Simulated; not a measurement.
¹⁷O nuclear quadrupole resonance in Be2GeO4

Cell: a computed structure from the Materials Project (it need not be an observed phase).

```cif
data_structure
_symmetry_space_group_name_H-M 'P 1'
_symmetry_Int_Tables_number 1
_cell_length_a 7.8874
_cell_length_b 7.8874
_cell_length_c 7.8874
_cell_angle_alpha 108.001
_cell_angle_beta 108.001
_cell_angle_gamma 108.001
_cell_volume 396.95
loop_
_atom_site_label
_atom_site_type_symbol
_atom_site_fract_x
_atom_site_fract_y
_atom_site_fract_z
_atom_site_occupancy
Be1 Be 0.70712 0.93116 0.10971 1
Be2 Be 0.06884 0.89029 0.29288 1
Be3 Be 0.60491 0.77958 0.37106 1
Be4 Be 0.89029 0.29288 0.06884 1
Be5 Be 0.22042 0.62894 0.39509 1
Be6 Be 0.62894 0.39509 0.22042 1
Be7 Be 0.37106 0.60491 0.77958 1
Be8 Be 0.77958 0.37106 0.60491 1
Be9 Be 0.10971 0.70712 0.93116 1
Be10 Be 0.39509 0.22042 0.62894 1
Be11 Be 0.93116 0.10971 0.70712 1
Be12 Be 0.29288 0.06884 0.89029 1
Ge13 Ge 0.26866 0.44482 0.03776 1
Ge14 Ge 0.55518 0.96224 0.73134 1
Ge15 Ge 0.96224 0.73134 0.55518 1
Ge16 Ge 0.03776 0.26866 0.44482 1
Ge17 Ge 0.44482 0.03776 0.26866 1
Ge18 Ge 0.73134 0.55518 0.96224 1
O19 O 0.19450 0.86478 0.16463 1
O20 O 0.59103 0.91176 0.24796 1
O21 O 0.83537 0.80550 0.13522 1
O22 O 0.75204 0.40897 0.08824 1
O23 O 0.52001 0.54417 0.21128 1
O24 O 0.83107 0.87515 0.54420 1
O25 O 0.12485 0.45580 0.16893 1
O26 O 0.08824 0.75204 0.40897 1
O27 O 0.45583 0.78872 0.47999 1
O28 O 0.78872 0.47999 0.45583 1
O29 O 0.13522 0.83537 0.80550 1
O30 O 0.45580 0.16893 0.12485 1
O31 O 0.54420 0.83107 0.87515 1
O32 O 0.86478 0.16463 0.19450 1
O33 O 0.21128 0.52001 0.54417 1
O34 O 0.54417 0.21128 0.52001 1
O35 O 0.91176 0.24796 0.59103 1
O36 O 0.87515 0.54420 0.83107 1
O37 O 0.16893 0.12485 0.45580 1
O38 O 0.47999 0.45583 0.78872 1
O39 O 0.24796 0.59103 0.91176 1
O40 O 0.16463 0.19450 0.86478 1
O41 O 0.40897 0.08824 0.75204 1
O42 O 0.80550 0.13522 0.83537 1
```

Atoms are numbered from 1 in the order listed; like atoms form one site, named after its first atom.

Computed with an electronic-structure code: DFT, r2SCAN, plane waves and PAW, scalar-relativistic, 500 eV cutoff, Γ-centred 3×3×3 k-points, Fermi–Dirac smearing 0.02 eV.

¹⁷O: I = 5/2, Q = -25.58 mb (year-2017 value). Static lattice, zero field.

Problem. At which frequencies do the ¹⁷O NQR lines lie?

Solution. For I = 5/2 and η = 0 the lines are 3|C_Q|/20 and twice that; η pulls their ratio below 2. At large η the states mix, and weaker lines appear at sums of the main ones; lines under 5 % of the strongest are left out.

```csv
site,atoms,V_zz (10²¹ V/m²),C_Q (MHz),η,line frequencies (MHz)
O19,"19, 21, 29, 32, 40, 42",9.43,-5.83,0.89,"1.44, 1.57, 3.01"
O20,"20, 22, 26, 35, 39, 41",9.43,-5.83,0.92,"1.46, 1.56, 3.02"
O23,"23, 27, 28, 33, 34, 38",9.34,-5.78,0.85,"1.38, 1.57, 2.95"
O24,"24, 25, 30, 31, 36, 37",8.70,-5.38,0.87,"1.31, 1.45, 2.76"
```

Run time: the run behind this (42 atoms in its input) needed 88 s of wall time on one thread of Arm Neoverse V2. Command: `dft run input.yaml --threads 1 --pin off --max-ram 2560MiB --backend cpu --events-out ev --progress --plain --runs-dir out`. The host was shared with other jobs. The program was a development build.
